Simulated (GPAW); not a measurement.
Runs of GPAW 26.7.0 on ZrC. Symmetry: P6_3/mmc, No. 194, hexagonal system. Conventional cell: a = 3.391 Å, b = 3.391 Å, c = 5.290 Å, α = 90.00°, β = 90.00°, γ = 120.00°. Around Zr (site symmetry -6m2) lie 6 C at 2.36 Å. Around C (site symmetry -3m) lie 6 Zr at 2.36 Å and 2 C at 2.65 Å. The cell comes from a database or a generator and needn't be the stable form of this composition.

```csv
task,level,potentials or basis,U,cell,k mesh,cutoff (eV),maxiter,optimizer,fmax,max steps,convergence,gap on the mesh (eV),pressure (GPa),relaxed volume (Å³/atom)
relaxation of cell and atoms,PBEsol+D3,"PAW data sets generated in the run's folder for this functional, pw",-,relaxed,6 × 6 × 4,800,150,BFGS,0.02 eV/Å,60,density=1e-05 forces=0.0001,none,-0.1,(c)
band structure,PBEsol+U,"PAW data sets generated in the run's folder for this functional, pw",Zr d U = 1 eV,as given,7 × 7 × 4,800,150,-,-,-,-,-,(d),-
band structure,PBEsol+U,"PAW data sets generated in the run's folder for this functional, pw",Zr d U = 6 eV,as given,7 × 7 × 4,800,150,-,-,-,-,-,7.6,-
relaxation of cell and atoms,PBEsol+D3(BJ)+ATM,"PAW data sets generated in the run's folder for this functional, pw",-,relaxed,6 × 6 × 4,800,150,BFGS,0.02 eV/Å,60,density=1e-05 forces=0.0001,none,-0.2,(a)
relaxation of cell and atoms,PBEsol+D4,"PAW data sets generated in the run's folder for this functional, pw",-,relaxed,6 × 6 × 4,800,150,BFGS,0.02 eV/Å,60,density=1e-05 forces=0.0001,none,-0.1,12.56
band structure,PBEsol+U,"PAW data sets generated in the run's folder for this functional, pw",Zr d U = 3 eV,as given,7 × 7 × 4,800,150,-,-,-,-,-,-1.1,-
band structure,PBEsol,"PAW data sets generated in the run's folder for this functional, pw",-,as given,7 × 7 × 4,800,150,-,-,-,-,-,-8.8,-
single point,LDA,"the program's PAW data sets (release 1.2.1) made for this functional, pw",-,as given,7 × 7 × 4,600,120,-,-,-,default,none,-13.1,-
relaxation of cell and atoms,PBEsol+D3(BJ),"PAW data sets generated in the run's folder for this functional, pw",-,relaxed,6 × 6 × 4,800,150,BFGS,0.02 eV/Å,60,density=1e-05 forces=0.0001,none,-0.1,12.39
band structure,PBEsol+U,"PAW data sets generated in the run's folder for this functional, pw",Zr d U = 2 eV,as given,7 × 7 × 4,800,150,-,-,-,-,-,-3.8,-
relaxation of cell and atoms,PBEsol,"PAW data sets generated in the run's folder for this functional, pw",-,relaxed,6 × 6 × 4,800,150,BFGS,0.02 eV/Å,60,density=1e-05 forces=0.0001,none,-0.1,(b)
band structure,PBEsol+U,"PAW data sets generated in the run's folder for this functional, pw",Zr d U = 8 eV,as given,7 × 7 × 4,800,150,-,-,-,-,-,14.1,-
```

Alike in all rows: no spin polarisation; smearing fermi-dirac 0.05 eV.

Problem. Estimate the missing entries.

Solution. (a) 12.44; (b) 12.66; (c) 12.47; (d) -6.3.

Caveats: the real-space grid changes only in steps as the cell moves (some runs); U without spin polarisation on a metal has little footing (some runs); the U is typed as a test and isn't derived for this compound (some runs); pairwise dispersion overbinds metals, which lowers pressure and volume (some runs); the cutoff is short for stress and forces, so pressures can be off by a GPa or more (some runs).

A k mesh can miss the band edges, and the runs leave out spin-orbit coupling on Zr.

A gap of «none» marks a metal or a gap under the smearing width.

Cost: 12 timed runs behind this (inputs of 4 atoms) needed 27 s to 4.3 min of wall time each (median 1.9 min), on one thread of various Arm Neoverse and Intel Xeon processors. Among them: LDA single point, 27 s; PBEsol+U band structure (5 runs), 1.8 to 2 min each; PBEsol band structure, 1.9 min; PBEsol+D3(BJ) cell relaxation, 2 min; PBEsol cell relaxation, 2.2 min; PBEsol+D4 cell relaxation, 4.3 min. The times give a sense of scale, and aren't a controlled comparison. The hosts were shared, so the times are rough.
